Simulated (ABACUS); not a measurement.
# ZnSe (Stilleite) (F-43m) in ABACUS: notebook

The runs below take ZnSe (Stilleite) through single point, relaxation of cell and atoms, with rPW86PBE, SOGGA.

Program: ABACUS 3.10.1. These are calculated values, not measurements. Logs are shortened: lines on timing, memory, paths and dates and some standing lists are left out, and cuts for length are marked.

**Measured values to compare with.**

From “Alloy Disordering Effects on the Thermal Conductivity and Energy Gap Temperature Dependence of Cd1−xZnxSe Ternary Crystals Grown by the Bridgman Method”, 2023, pmc:10253836, for a bulk crystal of ZnSe at 300 K: band gap 2.695 ± 0.003 eV (an exciton energy, a little under the gap).

The results are compared with them further down.

## (1) The structure

The structure is cubic, space group F-43m (No. 216). The conventional cell has a = 5.668 Å, b = 5.668 Å, c = 5.668 Å, α = 90.00°, β = 90.00°, γ = 90.00°. Se (site symmetry -43m) has 4 Zn at 2.45 Å as nearest neighbours. Zn (site symmetry -43m) is surrounded by 4 Se at 2.45 Å.

## (2) Single point, rPW86PBE

run_abacus.py

```python
"""ABACUS run from a structure file: ASE reads it, the script writes STRU, KPT and INPUT."""
import re
import subprocess
import spglib
from ase import Atoms
from ase.io import read
from ase.units import Bohr

atoms = read("ZnSe.cif")
cell, frac, numbers = spglib.standardize_cell((atoms.cell[:], atoms.get_scaled_positions(), atoms.numbers), to_primitive=True, symprec=1e-4)
atoms = Atoms(numbers=numbers, cell=cell, scaled_positions=frac, pbc=True)  # the primitive cell
atoms = atoms[(-atoms.numbers).argsort(kind="stable")]  # ABACUS lists atoms element by element
pseudo = {'Se': 'Se.upf', 'Zn': 'Zn.upf'}
orbital = {}
magmoms = None
kmesh = [6, 6, 6]
params = {
    'suffix': 'ZnSe',
    'calculation': 'scf',
    'basis_type': 'pw',
    'pseudo_dir': './',
    'symmetry': 1,
    'dft_functional': 'GGA_X_RPW86+GGA_C_PBE',
    'ecutwfc': 87,
    'pseudo_rcut': 10,
    'nspin': 1,
    'nbands': 28,
    'ks_solver': 'dav',
    'smearing_method': 'fd',
    'smearing_sigma': 0.00367493,
    'scf_thr': 1e-08,
    'scf_nmax': 100,
    'mixing_type': 'broyden',
    'mixing_beta': 0.7,
    'cal_force': 1,
    'cal_stress': 1,
    'out_chg': 1,
    'out_pot': 2,
    'out_elf': 1,
}

symbols = atoms.get_chemical_symbols()
elements = list(dict.fromkeys(symbols))
lines = ["ATOMIC_SPECIES"] + [f"{e} {atoms.get_masses()[symbols.index(e)]:.4f} {pseudo[e]}" for e in elements]
if orbital:
    lines += ["", "NUMERICAL_ORBITAL"] + [orbital[e] for e in elements]
lines += ["", "LATTICE_CONSTANT", f"{1 / Bohr:.10f}", "", "LATTICE_VECTORS"]
lines += [" ".join(f"{x:.10f}" for x in v) for v in atoms.cell]
lines += ["", "ATOMIC_POSITIONS", "Direct"]
for e in elements:
    lines += ["", e, "0.0", str(symbols.count(e))]
    for i, p in enumerate(atoms.get_scaled_positions(wrap=False)):
        if symbols[i] == e:
            mag = "" if magmoms is None else " mag " + " ".join(str(x) for x in (magmoms[i] if isinstance(magmoms[i], list) else [magmoms[i]]))
            lines.append(" ".join(f"{x:.10f}" for x in p) + " 1 1 1" + mag)
open("STRU", "w").write("\n".join(lines) + "\n")
open("KPT", "w").write("K_POINTS\n0\nGamma\n%d %d %d 0 0 0\n" % tuple(kmesh))
open("INPUT", "w").write("INPUT_PARAMETERS\n" + "".join(f"{k:<20s}{v}\n" for k, v in params.items()))

done = subprocess.run(['mpirun', '-np', '4', 'abacus'])
if done.returncode:
    raise SystemExit(done.returncode)
log = open("OUT.ZnSe/running_scf.log").read()
print("final energy (eV):", re.findall(r"FINAL_ETOT_IS (\S+)", log))
```

ZnSe.cif

```cif
data_ZnSe
_cell_length_a 5.66760000
_cell_length_b 5.66760000
_cell_length_c 5.66760000
_cell_angle_alpha 90.00000000
_cell_angle_beta 90.00000000
_cell_angle_gamma 90.00000000
_space_group_name_H-M_alt 'F-43m'
_space_group_name_Hall 'F -4 2 3'
_space_group_IT_number 216
loop_
_space_group_symop_operation_xyz
'x,y,z'
'y,-x,-z'
'-x,-y,z'
'-y,x,-z'
'x,-y,-z'
'y,x,z'
'-x,y,-z'
'-y,-x,z'
'z,x,y'
'-z,y,-x'
'z,-x,-y'
'-z,-y,x'
'-z,x,-y'
'z,y,x'
'-z,-x,y'
'z,-y,-x'
'y,z,x'
'-x,-z,y'
'-y,z,-x'
'x,-z,-y'
'-y,-z,x'
'x,z,y'
'y,-z,-x'
'-x,z,-y'
'x,y+1/2,z+1/2'
'y,-x+1/2,-z+1/2'
'-x,-y+1/2,z+1/2'
'-y,x+1/2,-z+1/2'
'x,-y+1/2,-z+1/2'
'y,x+1/2,z+1/2'
'-x,y+1/2,-z+1/2'
'-y,-x+1/2,z+1/2'
'z,x+1/2,y+1/2'
'-z,y+1/2,-x+1/2'
'z,-x+1/2,-y+1/2'
'-z,-y+1/2,x+1/2'
'-z,x+1/2,-y+1/2'
'z,y+1/2,x+1/2'
'-z,-x+1/2,y+1/2'
'z,-y+1/2,-x+1/2'
'y,z+1/2,x+1/2'
'-x,-z+1/2,y+1/2'
'-y,z+1/2,-x+1/2'
'x,-z+1/2,-y+1/2'
'-y,-z+1/2,x+1/2'
'x,z+1/2,y+1/2'
'y,-z+1/2,-x+1/2'
'-x,z+1/2,-y+1/2'
'x+1/2,y,z+1/2'
'y+1/2,-x,-z+1/2'
'-x+1/2,-y,z+1/2'
'-y+1/2,x,-z+1/2'
'x+1/2,-y,-z+1/2'
'y+1/2,x,z+1/2'
'-x+1/2,y,-z+1/2'
'-y+1/2,-x,z+1/2'
'z+1/2,x,y+1/2'
'-z+1/2,y,-x+1/2'
'z+1/2,-x,-y+1/2'
'-z+1/2,-y,x+1/2'
'-z+1/2,x,-y+1/2'
'z+1/2,y,x+1/2'
'-z+1/2,-x,y+1/2'
'z+1/2,-y,-x+1/2'
'y+1/2,z,x+1/2'
'-x+1/2,-z,y+1/2'
'-y+1/2,z,-x+1/2'
'x+1/2,-z,-y+1/2'
'-y+1/2,-z,x+1/2'
'x+1/2,z,y+1/2'
'y+1/2,-z,-x+1/2'
'-x+1/2,z,-y+1/2'
'x+1/2,y+1/2,z'
'y+1/2,-x+1/2,-z'
'-x+1/2,-y+1/2,z'
'-y+1/2,x+1/2,-z'
'x+1/2,-y+1/2,-z'
'y+1/2,x+1/2,z'
'-x+1/2,y+1/2,-z'
'-y+1/2,-x+1/2,z'
'z+1/2,x+1/2,y'
'-z+1/2,y+1/2,-x'
'z+1/2,-x+1/2,-y'
'-z+1/2,-y+1/2,x'
'-z+1/2,x+1/2,-y'
'z+1/2,y+1/2,x'
'-z+1/2,-x+1/2,y'
'z+1/2,-y+1/2,-x'
'y+1/2,z+1/2,x'
'-x+1/2,-z+1/2,y'
'-y+1/2,z+1/2,-x'
'x+1/2,-z+1/2,-y'
'-y+1/2,-z+1/2,x'
'x+1/2,z+1/2,y'
'y+1/2,-z+1/2,-x'
'-x+1/2,z+1/2,-y'
loop_
_atom_site_label
_atom_site_type_symbol
_atom_site_symmetry_multiplicity
_atom_site_Wyckoff_symbol
_atom_site_fract_x
_atom_site_fract_y
_atom_site_fract_z
_atom_site_occupancy
Se1 Se 4 c 0.2500000000 0.2500000000 0.2500000000 1
Zn1 Zn 4 a 0.0000000000 0.0000000000 0.0000000000 1
```

Potentials or basis: unnamed-code NC PBE, plane waves.

On the command line:

```sh
OMP_NUM_THREADS=1 python run_abacus.py > log
```

running log:

```text
[... set-up lines left out ...]
 PW ALGORITHM --------------- ION=   1  ELEC=   1--------------------------------
 Notice: Threshold on eigenvalues was too large.
 hsover_error=0.36 > DRHO=0.0725094
 Origin diag ethr = 0.01
 New diag ethr = 0.000201415

 Density error is 0.0729613824736
                          Error Threshold = 0.000201414891189
----------------------------------------------------------
     Energy           Rydberg                 eV
----------------------------------------------------------
 E_KohnSham     -661.2762128989      -8997.1244472864
 E_Harris       -662.2882195445      -9010.8935040799
 E_Fermi        0.6420558343         8.7356177805
----------------------------------------------------------

 PW ALGORITHM --------------- ION=   1  ELEC=   2--------------------------------

 Density error is 0.0135746199353
                          Error Threshold = 0.000202670506871
----------------------------------------------------------
     Energy           Rydberg                 eV
----------------------------------------------------------
 E_KohnSham     -661.2952193415      -8997.3830432045
 E_Harris       -659.8426916075      -8977.6203895191
 E_Fermi        0.6637279318         9.0304817942
----------------------------------------------------------

 PW ALGORITHM --------------- ION=   1  ELEC=   3--------------------------------

 Density error is 0.000684129275622
                          Error Threshold = 3.77072775981e-05
----------------------------------------------------------
     Energy           Rydberg                 eV
----------------------------------------------------------
 E_KohnSham     -661.2985426991      -8997.4282598040
 E_Harris       -661.6823936392      -9002.6508197719
 E_Fermi        0.6624998509         9.0137728969
----------------------------------------------------------

 PW ALGORITHM --------------- ION=   1  ELEC=   4--------------------------------

 Density error is 5.10331178056e-05
                          Error Threshold = 1.90035909895e-06
----------------------------------------------------------
     Energy           Rydberg                 eV
----------------------------------------------------------
 E_KohnSham     -661.2986719467      -8997.4300183079
 E_Harris       -661.1842127979      -8995.8727216963
 E_Fermi        0.6621394359         9.0088691988
----------------------------------------------------------

 PW ALGORITHM --------------- ION=   1  ELEC=   5--------------------------------

 Density error is 9.03740276135e-07
                          Error Threshold = 1.41758660571e-07
----------------------------------------------------------
     Energy           Rydberg                 eV
----------------------------------------------------------
 E_KohnSham     -661.2986793798      -8997.4301194407
 E_Harris       -661.2956409272      -8997.3887791713
 E_Fermi        0.6629509410         9.0199102922
----------------------------------------------------------

 PW ALGORITHM --------------- ION=   1  ELEC=   6--------------------------------

 Density error is 1.35354052676e-08
                          Error Threshold = 2.51038965593e-09
----------------------------------------------------------
     Energy           Rydberg                 eV
----------------------------------------------------------
 E_KohnSham     -661.2986796397      -8997.4301229759
 E_Harris       -661.2989050983      -8997.4331904980
 E_Fermi        0.6630075503         9.0206805018
----------------------------------------------------------

 PW ALGORITHM --------------- ION=   1  ELEC=   7--------------------------------

 Density error is 7.57447419989e-10
                          Error Threshold = 3.75983479656e-11
----------------------------------------------------------
     Energy           Rydberg                 eV
----------------------------------------------------------
 E_KohnSham     -661.2986796431      -8997.4301230230
 E_KS(sigma->0) -661.2986796368      -8997.4301229366
 E_Harris       -661.2983694016      -8997.4259019713
 E_band         -73.3246012730       -997.6323808907
 E_one_elec     -488.7236164188      -6649.4259304622
 E_Hartree      250.3023339478       3405.5379643889
 E_xc           -94.1342676788       -1280.7624174887
 E_Ewald        -328.7431294806      -4472.7797392881
 E_entropy(-TS) -0.0000000127        -0.0000001728
 E_descf        0.0000000000         0.0000000000
 E_exx          0.0000000000         0.0000000000
 E_Fermi        0.6630127479         9.0207512180
----------------------------------------------------------

 charge density convergence is achieved
 final etot is -8997.430123 eV
 EFERMI = 9.020751218 eV
The vacuum level is 11.659002998 eV

 STATE ENERGY(eV) AND OCCUPATIONS    NSPIN == 1
 1/16 kpoint (Cartesian) = 0.0000 0.0000 0.0000 (1070 pws)
       1       -116.779     0.00925926
       2       -71.0647     0.00925926
       3       -71.0647     0.00925926
       4       -71.0647     0.00925926
       5       -38.5169     0.00925926
       6       -38.5169     0.00925926
[... 20 lines left out ...]
      27        21.4934        0.00000
      28        21.4934        0.00000

 2/16 kpoint (Cartesian) = 0.029407 0.029407 0.029407 (1063 pws)
       1       -116.779      0.0740741
       2       -71.0647      0.0740741
       3       -71.0647      0.0740741
       4       -71.0647      0.0740741
       5       -38.5169      0.0740741
       6       -38.5168      0.0740741
[... 20 lines left out ...]
      27        23.7723        0.00000
      28        23.7723        0.00000

 3/16 kpoint (Cartesian) = 0.058814 0.058814 0.058814 (1063 pws)
       1       -116.779      0.0740741
       2       -71.0648      0.0740741
       3       -71.0647      0.0740741
       4       -71.0647      0.0740741
       5       -38.5168      0.0740741
       6       -38.5167      0.0740741
[... 20 lines left out ...]
      27        26.1121        0.00000
      28        26.1121        0.00000

 4/16 kpoint (Cartesian) = 0.088221 0.088221 0.088221 (1070 pws)
       1       -116.779      0.0370370
       2       -71.0648      0.0370370
       3       -71.0647      0.0370370
       4       -71.0647      0.0370370
       5       -38.5168      0.0370370
       6       -38.5167      0.0370370
[... 20 lines left out ...]
      27        22.9955        0.00000
      28        22.9955        0.00000

 5/16 kpoint (Cartesian) = 0.0000 0.0000 0.058814 (1058 pws)
       1       -116.779      0.0555556
       2       -71.0647      0.0555556
       3       -71.0647      0.0555556
       4       -71.0647      0.0555556
       5       -38.5169      0.0555556
       6       -38.5168      0.0555556
[... 20 lines left out ...]
      27        22.4814        0.00000
      28        23.0419        0.00000

 6/16 kpoint (Cartesian) = 0.029407 0.029407 0.088221 (1063 pws)
       1       -116.779       0.222222
       2       -71.0648       0.222222
       3       -71.0647       0.222222
       4       -71.0647       0.222222
       5       -38.5169       0.222222
       6       -38.5167       0.222222
[... 20 lines left out ...]
      27        25.0909        0.00000
      28        26.1180        0.00000

[... levels at 10 further k points ...]

------------------------------------------------------------------------------------------
 TOTAL-FORCE (eV/Angstrom)
------------------------------------------------------------------------------------------
                       Se1         0.0000000000         0.0000000000         0.0000000000
                       Zn1         0.0000000000         0.0000000000         0.0000000000
------------------------------------------------------------------------------------------

----------------------------------------------------------------
 TOTAL-STRESS (KBAR)
----------------------------------------------------------------
        43.3531674551        -0.0000000000         0.0000000000
        -0.0000000000        43.3531674551         0.0000000000
        -0.0000000000         0.0000000000        43.3531674551
----------------------------------------------------------------
 TOTAL-PRESSURE: 43.353167 KBAR

 --------------------------------------------
 !FINAL_ETOT_IS -8997.4301230229793873 eV
 --------------------------------------------
```

Run time: 13 s. Hardware: 4 MPI ranks of AMD EPYC 7R13 (Zen 3), shared host; peak memory 0.36 GiB.

What came out:

- Free energy: -8997.4301 eV
- Pressure: 4.3 GPa
- Band gap on the k mesh: 1.17 eV, direct

Caveat: the potentials were made for another functional, which shifts forces and pressure.

(Part 1 of 2 ends here.)
